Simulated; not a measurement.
# BaTiO3: relaxing cell and atoms

Aim: in BaTiO3, a database entry, slightly rescaled, relax cell and atoms, then read levels, charges and fields where it ends.

Method: DFT, PBE, with U_eff = 2.04 eV on Ti d, collinear spin, plane waves, PAW.

## (1) The structure

It takes space group P4mm (No. 99, tetragonal). The conventional cell has a = 3.954 Å, b = 3.954 Å, c = 3.987 Å, α = 90.00°, β = 90.00°, γ = 90.00°. Ti (site symmetry 4mm) is surrounded by 6 O at 1.87 to 2.12 Å. Around O (site symmetry 2mm) lie 2 Ti at 1.98 Å and 4 Ba at 2.75 to 2.87 Å. Around O (site symmetry 4mm) lie 2 Ti at 1.87 to 2.12 Å. Ba (site symmetry 4mm) has 12 O at 2.75 to 2.87 Å as nearest neighbours.

As a file:

```
CELL_PARAMETERS angstrom
3.95430 0.00000 0.00000
0.00000 7.90859 0.00000
0.00000 0.00000 3.98748
ATOMIC_POSITIONS crystal
Ti 0.50000 0.25000 0.51000
Ti 0.50000 0.75000 0.51000
O 0.50000 0.00000 0.47900
O 0.50000 0.50000 0.47900
O 0.00000 0.25000 0.47900
O 0.00000 0.75000 0.47900
O 0.50000 0.25000 0.97800
O 0.50000 0.75000 0.97800
Ba 0.00000 0.00000 0.00000
Ba 0.00000 0.50000 0.00000
```

The first density is read from a saved solution for the starting cell.

## (2) The relaxation

Input file input.yaml:

```yaml
crystal:
  lattice:
    - [3.95429618, 0.0, 0.0]
    - [0.0, 7.90859236, 0.0]
    - [0.0, 0.0, 3.98748394]
  atoms:
    - { symbol: Ti, position: [0.5, 0.25, 0.51], spin: 1.0 }
    - { symbol: Ti, position: [0.5, 0.75, 0.51], spin: 1.0 }
    - { symbol: O, position: [0.5, 0.0, 0.479] }
    - { symbol: O, position: [0.5, 0.5, 0.479] }
    - { symbol: O, position: [0.0, 0.25, 0.479] }
    - { symbol: O, position: [0.0, 0.75, 0.479] }
    - { symbol: O, position: [0.5, 0.25, 0.978] }
    - { symbol: O, position: [0.5, 0.75, 0.978] }
    - { symbol: Ba, position: [0.0, 0.0, 0.0] }
    - { symbol: Ba, position: [0.0, 0.5, 0.0] }
kpoints:
  mp_grid: { grid: [5, 3, 5], shift: [0, 0, 0] }
magnetization:
  spin_polarized: true
scf:
  occupations: { method: fermi_dirac }
  lower_state_search: "off"
hamiltonian:
  pseudopotentials: { kind: paw }
  xc: pbe
  hubbard: { projectors: atomic, sites: [{ species: Ti, l: d, u_eff: 2.04 }] }
basis:
  ecutwfc: 420
  fft_grid_basis: typed
relax:
  max_steps: 40
  cell: { p_target: 0.0 }
output:
  forces: true
  stress: true
  eigenvalues: true
  bader: false
  populations: true
  elf: true
  write_potential: true
  volumetric_format: npy
  dos:
    e_range: [-12, 8]
    de: 0.05
    projected: { site_lists: { Ba: [Ba], O: [O], Ti: [Ti] } }
checkpoint:
  read: saved_state
```

Run with:

```console
dft run input.yaml --threads 2 --pin off --max-ram 4096MiB --backend cpu --events-out ev --progress --plain --runs-dir out
```

Q: Predict the outcome of this session. Wanted: moves; energy gained; largest move; cell; volume; pressure at the end; gap; least direct gap; moments.

The runs gave:

| quantity | value |
| --- | --- |
| moves | 10 |
| energy gained | 18.0 meV/atom |
| largest move | 0.07 Å (O) |
| space group (0.01 Å), before / after | P4mm / P4mm |
| cell | a = 4.001 Å, b = 8.002 Å, c = 4.171 Å, α = 90.00°, β = 90.00°, γ = 90.00° |
| volume | 13.35 Å³/atom (+7.1 %) |
| pressure at the end | 0.01 GPa |
| gap (mesh) | 2.07 eV, indirect |
| least direct gap | 2.48 eV |
| moments | none |

In words: The volume grew by 7.1 %, and the largest move of an atom is 0.07 Å apart from the change of the cell; the energy fell by 18.0 meV per atom. The run held to 8 symmetry operations, so a lower structure without them is not ruled out. It is gapped: 2.07 eV, with the least direct gap at 2.48 eV; within 0.7 eV of the edges the states project mainly on O p (95 %) below and Ti d (87 %) above. The spin density vanishes in this state.

Measured lattice constant a of BaTiO3: 3.9905 Å (300 K; “X-ray diffractometry for the structure determination of a submicrometre single powder grain”, 2009, pmc:2678016). This calculation gives 4.001 Å (+0.3 %). The calculation has no thermal expansion or zero-point motion, which count for tenths of a per cent.

**Sources of the measured values.**

From “X-ray diffractometry for the structure determination of a submicrometre single powder grain”, 2009, pmc:2678016, for a bulk crystal of BaTiO3 at 300 K: lattice constant a 3.9905 ± 0.0013 Å.

Cost: the run behind this (10 atoms in its input) took 4 min of wall time on 2 threads of AMD EPYC 7R43 (Zen 3), with a peak memory of 0.6 GiB. The host was shared, so the time is rough. The program was a development build.
